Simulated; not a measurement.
# BaSi2: distorted cells

The calculation used DFT PBE, scalar-relativistic, plane waves, PAW.

Settings: cutoff 420 eV, Γ-centred mesh 12×12×8 on the computed 3-atom cell, Gaussian smearing of 0.10 eV; no spin polarisation.

Reference cell:

```
Ba Si
1.0
     4.04700    0.00000    0.00000
    -2.02350    3.50480    0.00000
     0.00000    0.00000    5.33000
Ba Si
1 2
Direct
  0.00000 0.00000 0.00000
  0.33333 0.66667 0.43200
  0.66667 0.33333 0.56800
```

Each variant moves atoms of this cell by the vectors given, if any (Å), and then applies a symmetric strain (tensor components, Cartesian axes). The reference cell isn't relaxed at this level. Energies are per atom at zero smearing, counted from the lowest variant. Pressure is positive in compression.

1. strain (xx yy zz yz xz xy, %) 1.72 1.72 0.22 0.00 0.00 0.00; moves: Ba1 (0.000, 0.000, -0.141); Si2 (0.000, 0.000, 0.208); Si3 (0.000, 0.000, -0.067)
2. strain (xx yy zz yz xz xy, %) 4.25 4.25 -1.75 0.00 0.00 0.00; moves: Si2 (0.000, 0.000, -0.037); Si3 (0.000, 0.000, 0.037)
3. strain (xx yy zz yz xz xy, %) 5.73 5.73 -3.27 0.00 0.00 0.00; moves: Si2 (0.000, 0.000, 0.073); Si3 (0.000, 0.000, -0.073)

| result | ΔE (meV/atom) | P (GPa) | largest force (eV/Å) |
| --- | --- | --- | --- |
| A | 10.6 | -3.06 | 0.02 |
| B | 13.7 | -1.05 | 0.77 |
| C | 0.0 | -2.31 | 0.30 |

(1) Which variant gave which result?

## Answers

(1) A is 3, B is 1, C is 2. The pressure falls as the cell grows: from the smallest volume to the largest the variants are 1, 2, 3.

Run times: 3 timed runs behind this (PBE single point; inputs of 3 atoms) took 10 to 19 s of wall time each, on one thread (processor not recorded). The program was a development build.
